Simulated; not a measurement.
A 12-atom cell of ZrO2 (P2_1/c) from a materials database, relaxed with r2SCAN in a plane-wave code. Space group P2_1/c (No. 14), monoclinic; a = 5.154 Å, b = 5.226 Å, c = 5.331 Å, β = 99.4° in the conventional setting, 11.80 Å³ an atom. Zr is surrounded by 7 O at 2.05–2.27 Å; O is surrounded by 3 Zr at 2.05–2.16 Å; O is surrounded by 4 Zr at 2.15–2.27 Å.

The axes x, y and z are those of this cell:
```yaml
crystal:
  lattice:
    - [5.15391, 0.00000, 0.00128]
    - [0.00000, 5.22593, 0.00000]
    - [-0.87255, 0.00000, 5.25890]
  atoms:
    - { symbol: Zr, position: [0.72387, 0.95788, 0.79028] }
    - { symbol: Zr, position: [0.72387, 0.54212, 0.29028] }
    - { symbol: Zr, position: [0.27613, 0.45788, 0.70972] }
    - { symbol: Zr, position: [0.27613, 0.04212, 0.20972] }
    - { symbol: O, position: [0.06891, 0.16702, 0.84457] }
    - { symbol: O, position: [0.06891, 0.33298, 0.34457] }
    - { symbol: O, position: [0.55036, 0.25729, 0.02213] }
    - { symbol: O, position: [0.44964, 0.75729, 0.47787] }
    - { symbol: O, position: [0.55036, 0.24271, 0.52213] }
    - { symbol: O, position: [0.44964, 0.74271, 0.97787] }
    - { symbol: O, position: [0.93109, 0.66702, 0.65543] }
    - { symbol: O, position: [0.93109, 0.83298, 0.15543] }
```

Unstrained: PBE gives an indirect gap of 3.663 eV, from Γ to Y₂; the least direct gap is 3.731 eV at k = (-1/2, 0, 1/6). r2SCAN gives an indirect gap of 4.155 eV, from Γ to Y₂; the least direct gap is 4.219 eV at k = (-1/2, 0, 1/6). HSE06 gives an indirect gap of 5.208 eV, from Γ to Y₂; the least direct gap is 5.280 eV at k = (-1/2, 0, 1/6). Meshes: PBE 6×6×6, r2SCAN 6×6×6, HSE06 4×4×4. Strains are changes of length per length. After each strain the atoms were relaxed again with r2SCAN within the symmetry that the strain leaves, so tilts or polar shifts that break it weren't tested; points keep the names that they have in the unstrained zone. (Simulation; spin polarisation is off.)

(1) Estimate what uniaxial -3.0 % along z, other directions held does to the gap.

(2) Estimate what uniaxial -1.0 % along z, other directions held does to the gap.

(3) Apply uniaxial +1.0 % along z, other directions held. How far does the gap move, against the unstrained cell?

(4) Apply uniaxial +3.0 % along z, other directions held. How far does the gap move, against the unstrained cell?

(5) Apply uniaxial -2.0 % along z, other directions held. How far does the gap move, against the unstrained cell?

(6) Apply uniaxial +2.0 % along z, other directions held. How far does the gap move, against the unstrained cell?

(7) Order the strained cells by their HSE06 gap, smallest first.
A. uniaxial -2.0 % along z, other directions held
B. uniaxial -3.0 % along z, other directions held
C. uniaxial +1.0 % along z, other directions held
D. uniaxial +2.0 % along z, other directions held
E. uniaxial +3.0 % along z, other directions held
F. uniaxial -1.0 % along z, other directions held

Results:

(1) PBE: the gap goes from 3.663 to 3.789 eV (+0.126 eV); the edges go from Γ → Y₂ to (-0.104, 0, 0.083) → (0.427, 0, 0.203). r2SCAN: the gap goes from 4.155 to 4.281 eV (+0.126 eV); the edges go from Γ → Y₂ to (-0.104, 0, 0.083) → (0.427, 0, 0.203). HSE06: the gap goes from 5.208 to 5.352 eV (+0.144 eV); the edges go from Γ → Y₂ to (-0.104, 0, 0.083) → (0.427, 0, 0.203). The r2SCAN energy rises by 7.7 meV an atom.

(2) PBE: the gap goes from 3.663 to 3.670 eV (+0.007 eV). r2SCAN: the gap goes from 4.155 to 4.163 eV (+0.008 eV). HSE06: the gap goes from 5.208 to 5.216 eV (+0.008 eV). The r2SCAN energy rises by 0.9 meV an atom.

(3) PBE: the gap goes from 3.663 to 3.694 eV (+0.031 eV). r2SCAN: the gap goes from 4.155 to 4.186 eV (+0.031 eV). HSE06: the gap goes from 5.208 to 5.239 eV (+0.031 eV). The r2SCAN energy rises by 0.9 meV an atom.

(4) PBE: the gap goes from 3.663 to 3.782 eV (+0.119 eV). r2SCAN: the gap goes from 4.155 to 4.274 eV (+0.119 eV). HSE06: the gap goes from 5.208 to 5.332 eV (+0.124 eV). The r2SCAN energy rises by 9.0 meV an atom.

(5) PBE: the gap goes from 3.663 to 3.718 eV (+0.055 eV); the edges go from Γ → Y₂ to Γ → (0.448, 0, 0.130). r2SCAN: the gap goes from 4.155 to 4.210 eV (+0.055 eV); the edges go from Γ → Y₂ to Γ → (0.448, 0, 0.130). HSE06: the gap goes from 5.208 to 5.271 eV (+0.063 eV); the edges go from Γ → Y₂ to Γ → (0.448, 0, 0.130). The r2SCAN energy rises by 3.5 meV an atom.

(6) PBE: the gap goes from 3.663 to 3.737 eV (+0.074 eV). r2SCAN: the gap goes from 4.155 to 4.229 eV (+0.074 eV). HSE06: the gap goes from 5.208 to 5.284 eV (+0.076 eV). The r2SCAN energy rises by 3.9 meV an atom.

(7) F (5.22 eV), C (5.24 eV), A (5.27 eV), D (5.28 eV), E (5.33 eV), B (5.35 eV).

Where an edge lies off the special points, it is a point of the mesh or the k point where a search put PBE's edge or least direct gap, reused for the other functionals, whose own edges may lie a little apart.

Coordinates of k points refer to the reciprocal vectors of the primitive cell of the runs.

The meshes of the hybrids are coarse, so their gaps aren't converged to the digits shown.

Wall-clock times with 12 atoms in the input: PBE single point (7 runs), 3.1 to 26 s each; r2SCAN single point (7 runs), 4.8 to 32 s each; HSE06 single point (7 runs), 75 s to 2 min each. They ran on one NVIDIA H100 GPU, with 2 threads of AMD EPYC 7R13 (Zen 3). The times give a sense of scale, and aren't a controlled comparison. The hosts were shared, and the program was a development build.
